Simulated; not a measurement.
NaIn, DFT, PBEsol, PAW with the program's default frozen-core files, scalar-relativistic, run on 1 thread of Arm Neoverse V1 on a shared host.

The cell is COD entry 1538895, as deposited and not checked against the literature; nothing was relaxed. The listed cell was then made from it by scaling, straining or moving an atom.

Command: `dft run input.yaml --threads 1 --pin off --max-ram 4096MiB --backend cpu --events-out ev --progress --plain --runs-dir out`

```yaml
crystal:
  lattice:
    - [0.0, 3.6781794915, 3.6781794915]
    - [3.6781794915, 0.0, 3.6781794915]
    - [3.6781794915, 3.6781794915, 0.0]
  atoms:
    - { symbol: Na, position: [0.0, 0.0, 0.0] }
    - { symbol: Na, position: [0.25, 0.25, 0.25] }
    - { symbol: In, position: [0.5, 0.5, 0.5] }
    - { symbol: In, position: [0.75, 0.75, 0.75] }
kpoints:
  mp_grid: { grid: [9, 9, 9] }
scf:
  occupations: { method: fermi_dirac, width: 0.08 }
hamiltonian:
  xc: pbesol
  pseudopotentials: { kind: paw }
output:
  forces: true
  stress: true
  eigenvalues: true
  efg: { contact_densities: true }
  write_density: true
  write_potential: true
  elf: true
  volumetric_format: npy
```

(1) How large is the problem that the program sets up?

(2) About how long does it take, and how much memory does it use?

(3) And the same cell and mesh by crystal-made all-electron datasets, asked for forces, stress, eigenvalues, efg, on the same hardware?

Results:

(1) 35 irreducible k-points, 1917 plane waves at Γ, 27 bands.

(2) 9 s of wall time for 7 SCF iterations, with a peak of 0.44 GiB. Times on shared machines scatter by tens of per cent.

(3) 13 s, peak memory 0.5 GiB.
